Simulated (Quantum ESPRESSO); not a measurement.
# TiS (P-6m2) in Quantum ESPRESSO: notebook

One crystal, TiS, is run at these levels: LDA; tasks: energy-loss spectrum.

Everything below comes from runs of Quantum ESPRESSO 7.5. Logs are shortened: lines on timing, memory, paths and dates and some standing lists are left out, and cuts for length are marked.

**1. The structure**

It takes space group P-6m2 (No. 187, hexagonal). The conventional cell has a = 3.267 Å, b = 3.267 Å, c = 3.217 Å, α = 90.00°, β = 90.00°, γ = 120.00°. Ti (site symmetry -6m2) is surrounded by 6 S at 2.48 Å. S (site symmetry -6m2) has 6 Ti at 2.48 Å as nearest neighbours.

The cell comes from a database or a generator and needn't be the stable form of this composition.

**2. Energy-loss spectrum, LDA**

File pw.in:

```
&CONTROL
  calculation = 'scf'
  prefix = 'pwscf'
  outdir = './tmp'
  pseudo_dir = './pseudo'
  tprnfor = .true.
  tstress = .true.
  disk_io = 'low'
/
&SYSTEM
  ibrav = 0
  celldm(1) = 8
  nat = 2
  ntyp = 2
  ecutwfc = 84
  nbnd = 15
  occupations = 'smearing'
  smearing = 'mp'
  degauss = 0.00999582
/
&ELECTRONS
  conv_thr = 4d-10
  electron_maxstep = 120
  mixing_beta = 0.5
/
ATOMIC_SPECIES
Ti    47.8670 Ti.upf
S     32.0600 S.upf
CELL_PARAMETERS alat
  0.7717572474268   0.0000000000000   0.0000000000000
 -0.3858786237252   0.6683613818308   0.0000000000000
  0.0000000000000   0.0000000000000   0.7599207892263
ATOMIC_POSITIONS crystal
Ti     0.6666666667    0.3333333333    0.0000000000
S      0.0000000000    0.0000000000    0.5000000000
K_POINTS automatic
6 6 6 0 0 0
```

File scf2.in:

```
&CONTROL
  calculation = 'scf'
  prefix = 'pwscf'
  outdir = './tmp'
  pseudo_dir = './pseudo'
  tprnfor = .true.
  tstress = .true.
  disk_io = 'low'
/
&SYSTEM
  ibrav = 0
  celldm(1) = 8
  nat = 2
  ntyp = 2
  ecutwfc = 84
  nbnd = 15
  occupations = 'smearing'
  smearing = 'mp'
  degauss = 0.00999582
/
&ELECTRONS
  conv_thr = 1d-11
  electron_maxstep = 120
  mixing_beta = 0.5
  startingpot = 'file'
  startingwfc = 'file'
/
ATOMIC_SPECIES
Ti    47.8670 Ti.upf
S     32.0600 S.upf
CELL_PARAMETERS alat
  0.7717572474268   0.0000000000000   0.0000000000000
 -0.3858786237252   0.6683613818308   0.0000000000000
  0.0000000000000   0.0000000000000   0.7599207892263
ATOMIC_POSITIONS crystal
Ti     0.6666666667    0.3333333333    0.0000000000
S      0.0000000000    0.0000000000    0.5000000000
K_POINTS automatic
6 6 6 0 0 0
```

File eels.in:

```
&LR_INPUT
  prefix = 'pwscf'
  outdir = './tmp'
  restart_step = 5000
  restart = .false.
/
&LR_CONTROL
  calculator = 'lanczos'
  approximation = 'TDDFT'
  q1 = 0
  q2 = 0
  q3 = 0.4042616107
  itermax = 400
/
```

File spectrum.in:

```
&LR_INPUT
  prefix = 'pwscf'
  outdir = './tmp'
  eels = .true.
  itermax0 = 400
  itermax = 20000
  extrapolation = 'osc'
  epsil = 0.05
  units = 1
  start = 0
  end = 40
  increment = 0.2
/
```

File spectrum_short.in:

```
&LR_INPUT
  prefix = 'pwscf'
  outdir = './tmp'
  eels = .true.
  itermax0 = 266
  itermax = 20000
  extrapolation = 'osc'
  epsil = 0.05
  units = 1
  start = 0
  end = 40
  increment = 0.2
/
```

Potentials or basis: PseudoDojo 0.4.1 SR LDA stringent.

Command:

```console
OMP_NUM_THREADS=1 pw.x -in pw.in > pw.out
OMP_NUM_THREADS=1 pw.x -in scf2.in > scf2.out
OMP_NUM_THREADS=1 turbo_eels.x -in eels.in > eels.out
OMP_NUM_THREADS=1 turbo_spectrum.x -in spectrum.in > spectrum.out
OMP_NUM_THREADS=1 turbo_spectrum.x -in spectrum_short.in > spectrum_short.out
```

pw.out:

```text
This program is part of the open-source Quantum ESPRESSO suite
     for quantum simulation of materials; please cite
[... 9 lines left out ...]
     --------------------
     sticks:   dense  smooth     PW     G-vecs:    dense   smooth      PW
     Sum         877     877    253                20819    20819    3379

     Using Slab Decomposition

     bravais-lattice index     =            0
     lattice parameter (alat)  =       8.0000  a.u.
     unit-cell volume          =     200.6921 (a.u.)^3
     number of atoms/cell      =            2
     number of atomic types    =            2
     number of electrons       =        18.00
     number of Kohn-Sham states=           15
     kinetic-energy cutoff     =      84.0000  Ry
     charge density cutoff     =     336.0000  Ry
     scf convergence threshold =      4.0E-10
     mixing beta               =       0.5000
     number of iterations used =            8  plain     mixing
     Exchange-correlation= SLA  PW   NOGX NOGC
                           (   1   4   0   0   0   0   0)

     celldm(1)=   8.000000  celldm(2)=   0.000000  celldm(3)=   0.000000
     celldm(4)=   0.000000  celldm(5)=   0.000000  celldm(6)=   0.000000

     crystal axes: (cart. coord. in units of alat)
               a(1) = (   0.771757   0.000000   0.000000 )
               a(2) = (  -0.385879   0.668361   0.000000 )
               a(3) = (   0.000000   0.000000   0.759921 )

     reciprocal axes: (cart. coord. in units 2 pi/alat)
               b(1) = (  1.295744  0.748098 -0.000000 )
               b(2) = (  0.000000  1.496197  0.000000 )
               b(3) = (  0.000000 -0.000000  1.315927 )

     PseudoPot. # 1 for Ti read from file:
     Ti.upf
     Pseudo is Norm-conserving + core correction, Zval = 12.0
     Generated using ONCVPSP code by D. R. Hamann
     Using radial grid of 1568 points,  6 beta functions with:
                l(1) =   0
                l(2) =   0
                l(3) =   1
                l(4) =   1
                l(5) =   2
                l(6) =   2

     PseudoPot. # 2 for S  read from file:
     S.upf
     Pseudo is Norm-conserving + core correction, Zval =  6.0
     Generated using ONCVPSP code by D. R. Hamann
     Using radial grid of 1132 points,  6 beta functions with:
                l(1) =   0
                l(2) =   0
                l(3) =   1
                l(4) =   1
                l(5) =   2
                l(6) =   2

     atomic species   valence    mass     pseudopotential
     Ti               12.00    47.86700     Ti( 1.00)
     S                 6.00    32.06000     S ( 1.00)

     12 Sym. Ops. (no inversion) found

   Cartesian axes

     site n.     atom                  positions (alat units)
         1        Ti     tau(   1) = (   0.3858786   0.2227871   0.0000000  )
         2        S      tau(   2) = (   0.0000000   0.0000000   0.3799604  )

     number of k points=    28  Methfessel-Paxton smearing, width (Ry)=  0.0100
                       cart. coord. in units 2pi/alat
        k(    1) = (   0.0000000   0.0000000   0.0000000), wk =   0.0092593
        k(    2) = (   0.0000000   0.0000000   0.2193211), wk =   0.0185185
        k(    3) = (   0.0000000   0.0000000   0.4386422), wk =   0.0185185
        k(    4) = (   0.0000000   0.0000000  -0.6579633), wk =   0.0092593
        k(    5) = (   0.0000000   0.2493661   0.0000000), wk =   0.0555556
        k(    6) = (   0.0000000   0.2493661   0.2193211), wk =   0.1111111
[... 20 lines left out ...]
        k(   27) = (   0.4319147   0.7480983   0.4386422), wk =   0.0370370
        k(   28) = (   0.4319147   0.7480983  -0.6579633), wk =   0.0185185

     Dense  grid:    20819 G-vectors     FFT dimensions: (  40,  40,  36)

     Initial potential from superposition of free atoms

     starting charge      17.9986, renormalised to      18.0000
     Starting wfcs are   14 randomized atomic wfcs +    1 random wfcs

     Self-consistent Calculation

     iteration #  1     ecut=    84.00 Ry     beta= 0.50
     Davidson diagonalization with overlap
     ethr =  1.00E-02,  avg # of iterations =  4.9

     Threshold (ethr) on eigenvalues was too large:
     Diagonalizing with lowered threshold

     Davidson diagonalization with overlap
     ethr =  2.10E-04,  avg # of iterations =  2.6

     total energy              =    -141.04259315 Ry
     estimated scf accuracy    <       0.04031736 Ry

     iteration #  2     ecut=    84.00 Ry     beta= 0.50
     Davidson diagonalization with overlap
     ethr =  2.24E-04,  avg # of iterations =  2.2

     total energy              =    -141.05034039 Ry
     estimated scf accuracy    <       0.02676598 Ry

     iteration #  3     ecut=    84.00 Ry     beta= 0.50
     Davidson diagonalization with overlap
     ethr =  1.49E-04,  avg # of iterations =  1.4

     total energy              =    -141.05543639 Ry
     estimated scf accuracy    <       0.00113170 Ry

     iteration #  4     ecut=    84.00 Ry     beta= 0.50
     Davidson diagonalization with overlap
     ethr =  6.29E-06,  avg # of iterations =  3.0

     total energy              =    -141.05553463 Ry
     estimated scf accuracy    <       0.00002461 Ry

     iteration #  5     ecut=    84.00 Ry     beta= 0.50
     Davidson diagonalization with overlap
     ethr =  1.37E-07,  avg # of iterations =  2.8

     total energy              =    -141.05553897 Ry
     estimated scf accuracy    <       0.00000117 Ry

     iteration #  6     ecut=    84.00 Ry     beta= 0.50
     Davidson diagonalization with overlap
     ethr =  6.50E-09,  avg # of iterations =  2.7

     total energy              =    -141.05553919 Ry
     estimated scf accuracy    <       0.00000004 Ry

     iteration #  7     ecut=    84.00 Ry     beta= 0.50
     Davidson diagonalization with overlap
     ethr =  2.08E-10,  avg # of iterations =  3.1

     total energy              =    -141.05553920 Ry
     estimated scf accuracy    <          1.7E-09 Ry

     iteration #  8     ecut=    84.00 Ry     beta= 0.50
     Davidson diagonalization with overlap
     ethr =  9.43E-12,  avg # of iterations =  2.8

     End of self-consistent calculation

          k = 0.0000 0.0000 0.0000 (  2579 PWs)   bands (ev):

   -43.3398 -19.9705 -19.7962 -19.7962  -2.3377  10.1946  10.1946  10.6361
    11.1776  14.5765  14.5765  15.9354  15.9354  17.1287  21.1330

          k = 0.0000 0.0000 0.2193 (  2610 PWs)   bands (ev):

   -43.3360 -20.0201 -19.7919 -19.7919  -2.0422   8.5781  10.3432  10.3432
    12.7054  13.8614  13.8614  16.2251  16.2251  17.8005  22.0977

          k = 0.0000 0.0000 0.4386 (  2580 PWs)   bands (ev):

   -43.3283 -20.1178 -19.7834 -19.7834  -1.3416   6.4159  10.6234  10.6234
    13.2538  13.2538  14.2091  15.7158  15.7158  18.9275  22.7088

          k = 0.0000 0.0000-0.6580 (  2598 PWs)   bands (ev):

   -43.3245 -20.1659 -19.7791 -19.7791  -0.9011   5.4557  10.7280  10.7280
    13.2402  13.2402  15.0159  15.1588  15.1588  19.7524  21.4964

          k = 0.0000 0.2494 0.0000 (  2595 PWs)   bands (ev):

   -43.3340 -19.9631 -19.8504 -19.8082  -1.9849   8.8525  10.2551  10.3013
    11.5787  14.4511  15.1515  15.1535  15.6678  18.3999  20.7764

          k = 0.0000 0.2494 0.2193 (  2597 PWs)   bands (ev):

   -43.3303 -20.0111 -19.8447 -19.8038  -1.7233   8.6559   9.0833  10.2761
    12.4408  13.8797  14.4662  15.7831  16.1874  19.2391  20.9198

          k = 0.0000 0.2494 0.4386 (  2600 PWs)   bands (ev):

   -43.3228 -20.1053 -19.8336 -19.7949  -1.1141   6.7053   9.4950  10.2463
    12.8163  13.5610  14.5915  15.6055  16.2044  20.3255  21.4851

          k = 0.0000 0.2494-0.6580 (  2600 PWs)   bands (ev):

   -43.3191 -20.1518 -19.8281 -19.7904  -0.7430   5.8442   9.7218  10.1929
    12.8160  13.6408  15.0239  15.2102  15.9080  21.1050  21.3013

          k = 0.0000 0.4987 0.0000 (  2608 PWs)   bands (ev):

   -43.3226 -19.9570 -19.9482 -19.8321  -1.1464   6.8437   9.8022  10.3341
    11.7080  14.2139  14.9283  15.4388  16.1155  18.6777  21.5132

          k = 0.0000 0.4987 0.2193 (  2602 PWs)   bands (ev):

   -43.3190 -19.9931 -19.9484 -19.8273  -0.9721   7.0331   8.8572  10.0773
    12.1403  14.2448  14.9285  15.8549  15.9140  19.8555  20.4350

          k = 0.0000 0.4987 0.4386 (  2603 PWs)   bands (ev):

   -43.3118 -20.0803 -19.9328 -19.8178  -0.5871   7.0930   7.8636   9.6249
    12.5165  14.4712  14.7750  16.0065  16.6930  19.0923  20.7037

          k = 0.0000 0.4987-0.6580 (  2594 PWs)   bands (ev):

   -43.3082 -20.1235 -19.9250 -19.8130  -0.3700   6.6438   7.9689   9.4223
    12.5004  14.6336  15.3397  15.4711  17.0493  19.2444  20.1358

          k = 0.0000-0.7481 0.0000 (  2598 PWs)   bands (ev):

   -43.3169 -20.0094 -19.9408 -19.8440  -0.6148   5.8802   9.6022  10.3515
    11.4809  14.1014  15.4356  15.5355  16.5174  18.4067  21.0021

          k = 0.0000-0.7481 0.2193 (  2604 PWs)   bands (ev):

   -43.3133 -20.0004 -19.9832 -19.8391  -0.5041   6.1039   8.8769   9.9585
    12.0237  14.6491  15.0612  15.6163  16.2411  19.4242  20.2479

          k = 0.0000-0.7481 0.4386 (  2618 PWs)   bands (ev):

   -43.3062 -20.0676 -19.9820 -19.8292  -0.2692   6.6074   7.7865   9.3616
    12.6640  14.8220  15.2010  16.1361  16.5854  18.2789  19.9130

          k = 0.0000-0.7481-0.6580 (  2616 PWs)   bands (ev):

   -43.3027 -20.1093 -19.9729 -19.8242  -0.1435   7.0322   7.1645   9.1161
    12.7179  15.3104  15.5589  15.7022  17.5046  17.7707  19.1906

          k = 0.2160 0.3740 0.0000 (  2605 PWs)   bands (ev):

   -43.3255 -19.9520 -19.9205 -19.8363  -1.3822   7.5347   9.7628   9.9316
    12.1445  14.1093  14.5140  15.5828  16.0702  19.4381  21.1762

          k = 0.2160 0.3740 0.2193 (  2608 PWs)   bands (ev):

   -43.3218 -19.9975 -19.9130 -19.8314  -1.1818   7.7620   8.7327   9.7155
    12.5650  13.7633  15.1354  15.4753  16.2054  20.3943  21.0513

          k = 0.2160 0.3740 0.4386 (  2611 PWs)   bands (ev):

   -43.3145 -20.0866 -19.8988 -19.8215  -0.7311   7.1336   8.2429   9.5078
    12.6251  14.1044  15.0552  15.5374  16.7659  20.1475  21.2324

          k = 0.2160 0.3740-0.6580 (  2600 PWs)   bands (ev):

   -43.3109 -20.1306 -19.8918 -19.8166  -0.4705   6.4441   8.4612   9.4673
    12.5033  14.3878  15.1795  15.4075  16.8544  20.2301  21.7028

          k = 0.2160 0.6234 0.0000 (  2619 PWs)   bands (ev):

   -43.3169 -19.9827 -19.9408 -19.8713  -0.6425   6.3803   8.9583   9.6648
    12.6831  13.7096  14.5868  15.4739  16.9915  19.6141  21.9438

          k = 0.2160 0.6234 0.2193 (  2612 PWs)   bands (ev):

   -43.3133 -19.9842 -19.9733 -19.8658  -0.5259   6.6052   8.6995   9.0536
    12.6681  14.2092  15.1233  15.4492  16.5547  20.3490  21.0506

          k = 0.2160 0.6234 0.4386 (  2622 PWs)   bands (ev):

   -43.3062 -20.0677 -19.9569 -19.8547  -0.2744   6.9837   7.6783   8.8222
    12.7711  15.0276  15.2894  15.7291  16.8116  18.7278  20.8415

          k = 0.2160 0.6234-0.6580 (  2622 PWs)   bands (ev):

   -43.3027 -20.1093 -19.9484 -19.8491  -0.1369   7.0302   7.2554   8.9123
    12.7527  15.4578  15.5439  15.5476  17.4657  18.1292  19.7040

          k = 0.4319 0.7481 0.0000 (  2613 PWs)   bands (ev):

   -43.3140 -19.9586 -19.9371 -19.9281  -0.3751   6.8260   7.4891   9.6488
    13.3211  13.8836  14.4291  14.5739  17.6279  21.0401  22.5033

          k = 0.4319 0.7481 0.2193 (  2613 PWs)   bands (ev):

   -43.3105 -19.9788 -19.9500 -19.9219  -0.2896   7.2080   7.3413   8.8844
    13.0547  14.6399  14.6686  15.0849  17.1448  21.2271  21.6464

          k = 0.4319 0.7481 0.4386 (  2625 PWs)   bands (ev):

   -43.3035 -20.0614 -19.9328 -19.9096  -0.1029   7.0550   7.7060   8.0851
    13.0800  15.1166  15.5945  15.9630  16.6284  18.7733  19.4672

          k = 0.4319 0.7481-0.6580 (  2640 PWs)   bands (ev):

   -43.3000 -20.1023 -19.9242 -19.9034   0.0000   6.9169   7.2059   8.6090
    13.1861  15.3891  15.6223  16.5657  17.4909  17.5285  17.7163

     the Fermi energy is    13.2878 ev

!    total energy              =    -141.05553920 Ry
     estimated scf accuracy    <          9.4E-11 Ry
     smearing contrib. (-TS)   =      -0.00002722 Ry
     internal energy E=F+TS    =    -141.05551198 Ry

     The total energy is F=E-TS. E is the sum of the following terms:
     one-electron contribution =     -39.71667350 Ry
     hartree contribution      =      27.85425419 Ry
     xc contribution           =     -23.79433009 Ry
     ewald contribution        =    -105.39876258 Ry

     convergence has been achieved in   8 iterations

     Forces acting on atoms (cartesian axes, Ry/au):

     atom    1 type  1   force =     0.00000000    0.00000000    0.00000000
     atom    2 type  2   force =     0.00000000    0.00000000    0.00000000

     Total force =     0.000000     Total SCF correction =     0.000000

     Computing stress (Cartesian axis) and pressure

          total   stress  (Ry/bohr**3)                   (kbar)     P=      -92.57
  -0.00059180  -0.00000000   0.00000000          -87.06       -0.00        0.00
  -0.00000000  -0.00059180   0.00000000           -0.00      -87.06        0.00
   0.00000000   0.00000000  -0.00070414            0.00        0.00     -103.58

=------------------------------------------------------------------------------=
   JOB DONE.
=------------------------------------------------------------------------------=
```

It took 4.1 min on 1 thread of Intel Xeon 6975P-C (Granite Rapids), shared host; peak memory 0.43 GiB.

Results:

* Free energy: -1919.1584 eV
* Pressure: -9.3 GPa
* Band gap on the k mesh: none (metal or under the smearing width)
* Peak of the energy-loss function: 23.6 eV

Levels at points of the mesh, in eV from the Fermi level:
```
             k point  band 7  band 8  band 9  band 10  band 11  band 12
  (0.00, 0.00, 0.00)   -3.09   -2.65   -2.11     1.29     1.29     2.65
 (0.00, 0.00, -0.50)   -2.56   -2.56   -0.05    -0.05     1.73     1.87
 (0.00, -0.50, 0.00)   -3.69   -2.94   -1.81     0.81     2.15     2.25
(0.00, -0.50, -0.50)   -6.12   -4.17   -0.57     2.02     2.27     2.41
```

Energy-loss function at q = [0.0, 0.0, 0.6] (Å⁻¹, cartesian):
| energy (eV) | loss |
| --- | --- |
| 0.0 | 0.000 |
| 1.8 | 0.009 |
| 3.4 | 0.022 |
| 5.2 | 0.080 |
| 7.0 | 0.136 |
| 8.6 | 0.187 |
| 10.4 | 0.276 |
| 12.2 | 0.413 |
| 13.8 | 0.545 |
| 15.6 | 0.629 |
| 17.4 | 0.703 |
| 19.0 | 0.888 |
| 20.8 | 1.400 |
| 22.4 | 2.111 |
| 24.2 | 2.268 |
| 26.0 | 1.517 |
| 27.6 | 0.882 |
| 29.4 | 0.468 |
| 31.2 | 0.275 |
| 32.8 | 0.197 |
| 34.6 | 0.165 |
| 36.4 | 0.175 |
| 38.0 | 0.225 |
| 39.8 | 0.340 |

Caveat: the k mesh is coarse (spacing up to 0.37 Å⁻¹), so the values aren't converged.

(Part 1 of 2 ends here.)
